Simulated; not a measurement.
Calculated with an electronic-structure code: ScRu, settings compared

The input file (plane waves):

```yaml
crystal:
  lattice:
    - [3.226171, 0.0, 0.0]
    - [0.0, 3.226171, 0.0]
    - [0.0, 0.0, 3.226171]
  atoms:
    - { symbol: Sc, position: [0.5, 0.5, 0.5] }
    - { symbol: Ru, position: [0.0, 0.0, 0.0] }
  symmetry: { tolerance: 0.0003 }
kpoints:
  mp_grid: { grid: [6, 6, 6], shift: [0, 0, 0] }
magnetization:
  spin_polarized: false
scf:
  occupations: { method: fermi_dirac }
hamiltonian:
  pseudopotentials: { kind: paw }
  xc: pbe
basis:
  ecutwfc: 420
output:
  forces: true
  stress: true
  eigenvalues: true
```

Launch command:

```bash
dft run input.yaml --threads 1 --pin off --max-ram 2560MiB --backend cpu --events-out ev --progress --plain --runs-dir out
```

Origin of the cell: a database entry, scaled a little.

The smearing width isn't typed, so it takes its default of 0.1 eV.

Output of this run (shortened):

```
Pseudopotentials: kind: paw
Pseudopotential: Sc, paw, valence charge 11, recommended cutoff 420 eV (normal), Sc.paw
Pseudopotential: Ru, paw, valence charge 16, recommended cutoff 420 eV (normal), Ru.paw
Functional definition: PBE
  exchange = pbe_x(kappa = kappa, mu = beta*pi^2/3)
  correlation = pbe_c(beta = beta)
Crystal: 2 atoms, lattice volume = 33.579 Å³
Basis set: ecut = 420 eV, 691 PW (Γ), exchange–correlation on 48×48×48 points (8 copies of the dense FFT grid, shifted against one another)
Bands: 18, of which v1, the nominal top of the filled ones, is band 14 counted from 1 (13 counted from 0)
Symmetry: 48 space group operations
Space group: Pm-3m (ITA 221), of the structure as read, at distance tolerance 9.7e-4 Å
k-points: 20 of 216
[… 4 lines left out …]
Initial density: superposition of atomic densities (neutral atoms: chi_scale 0, normalization atom), corrected by the library's trained network
Functional: x = pbe(κ = 0.804, μ = 0.219515), c = pbe(β = 0.066725)
SCF iter   1: F=—  HF=-8015.621880 eV  Δρ=2.72e-3  dr2=9.81e-4
SCF iter   2: F=—  HF=-8015.622263 eV  Δρ=1.73e-3  dr2=9.27e-4
SCF iter   3: F=—  HF=-8015.622186 eV  Δρ=4.03e-4  dr2=4.50e-5
SCF iter   4: F=—  HF=-8015.622182 eV  Δρ=1.30e-4  dr2=5.85e-6
SCF iter   5: F=—  HF=-8015.622181 eV  Δρ=2.72e-5  dr2=2.98e-7
SCF iter   6: F=-8015.622181 eV  HF=-8015.622181 eV  Δρ=2.13e-6  dr2=1.84e-9
SCF 1 converged in 6 iterations: F = -8015.622181 eV  dr2 = 1.84e-9
SCF converged after 6 iterations
Free energy (F): -8015.622181 eV
Harris-Foulkes:  -8015.622181 eV  (|F-HF|=1.49e-9)
Internal energy: -8015.578642 eV  (E = F + TS)
E sigma→0 (E₀):  -8015.600411 eV
Entropy (-TS):   -0.043539 eV (-21.769 meV/atom)
Fermi energy:    15.736459 eV
--- Per-component energies (eV) ---
  E_band       = -244.879518
  E_kinetic    = 779.893203
  E_local      = -2241.807566  (includes V_loc(G=0)·N_el)
  E_nonlocal   = 427.053277
  E_hartree    = 749.530733
  E_xc         = -295.963616
  E_vxc        = -369.763721  (∫ρ·V_xc dr)
  E_paw        = -4417.163842  (= ΣΔE_a)
  E_vpaw       = -339.314253  (= ΣTr[D̂ρ^β])
  E_aug_tail   = -0.000177  (compensation charges beyond the density's cutoff)
  E_ewald      = -3017.120653
  E_smearing   = -0.043539  (= −TS)
  Σ components = -8015.622181   (vs F -8015.622181, Δ=0.00e0)
--- Forces (eV/Å), atoms counted from 1 ---
  atom   1  Sc     0.000000    -0.000000     0.000000
  atom   2  Ru     0.000000     0.000000     0.000000
  max |Σ_I F_I| component: 0.0 eV/Å
--- Stress (GPa, compression-positive) ---
       -1.928066       0.000000       0.000000
        0.000000      -1.928066       0.000000
        0.000000       0.000000      -1.928066
  P = ⅓ Tr σ = -1.9281 GPa (-19.281 kbar)
```

The same input was run again with these changes:

1. `basis.ecutrho_ratio` default → 12
2. `scf.occupations.method` fermi_dirac → tetrahedron
3. `accuracy` default → medium
4. `hamiltonian.dispersion` default → d3bjatm

```
 run        end  SCF iterations  P (GPa)  max force component (eV/Å)  moment (μB)  ΔE(σ→0) (meV/atom)
base  converged               6    -1.93                       0.000            –                   0
   1  converged               6    -1.93                       0.000            –                0.00
   2  converged               7    -2.43                       0.000            –                7.48
   3  converged               6    -1.93                       0.000            –                0.00
   4  converged               6    -6.12                       0.000            –                   –
```

Energies are compared only where functional, datasets, charge and starting cell are the same.

Caveats of the base run: no moments, though an odd count or open d shells may carry them; the k mesh is coarse if the cell is a metal.

Run 2: forces and stress under tetrahedra may miss the slope of the energy.

The base run ran for 0.58 s on 1 thread of Intel(R) Xeon(R) 6975P-C (Granite Rapids) (shared host), peak memory 0.33 GiB, from the program's own first density.
